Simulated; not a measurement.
Crystal: YN.

```
Y N
1.0
     0.00000    2.64799    2.64799
     2.64799    0.00000    2.64799
     2.64799    2.64799    0.00000
Y N
1 1
Cartesian
  0.0000 0.0000 0.0000
  1.3240 1.3240 1.3240
```

The cell comes from a database or a generator and needn't be the stable form of this composition.

Base run:

* Program: an electronic-structure code
* Functional: HSE06 form with a typed share of exact exchange
* Potentials or basis: built-in PAW
* Cutoff: 420 eV (not typed: the program's choice for these potentials)
* k mesh: 5 × 5 × 5
* Occupations: fermi-dirac, width 0.05 eV
* Spin: no spin polarisation

Its results: band gap on the k mesh 3.04 eV, indirect (least direct gap 3.34 eV); pressure -2.4 GPa.

Q: After a change of settings the same cell gave: band gap on the k mesh 2.83 eV, indirect (least direct gap 3.12 eV); pressure -2.1 GPa. Which change was it?
A. share of exact exchange from 0.2 to 0.4
B. share of exact exchange from 0.2 to 0.1
C. share of exact exchange from 0.2 to 0.15
D. share of exact exchange from 0.2 to 0.3

A: C.

Caveats: odd divisions of the mesh miss points on the zone boundary, where band edges often lie, so the gap on the mesh can be too wide; the PAW data sets come from PBE, with cores solved anew for the run's functional, which leaves a small shift of forces and pressure; the thresholds are loose for stress.

Time and hardware: 8 timed runs behind this (inputs of 2 atoms) took 16 to 23 s of wall time each (median 16 s), on 2 threads of Intel Xeon at 2.7 GHz. Launch command: `dft run input.yaml --threads 2 --pin off --max-ram 5632MiB --backend cpu --events-out ev --progress --plain --runs-dir out`. The hosts were shared, so the times are rough. The program was a development build.
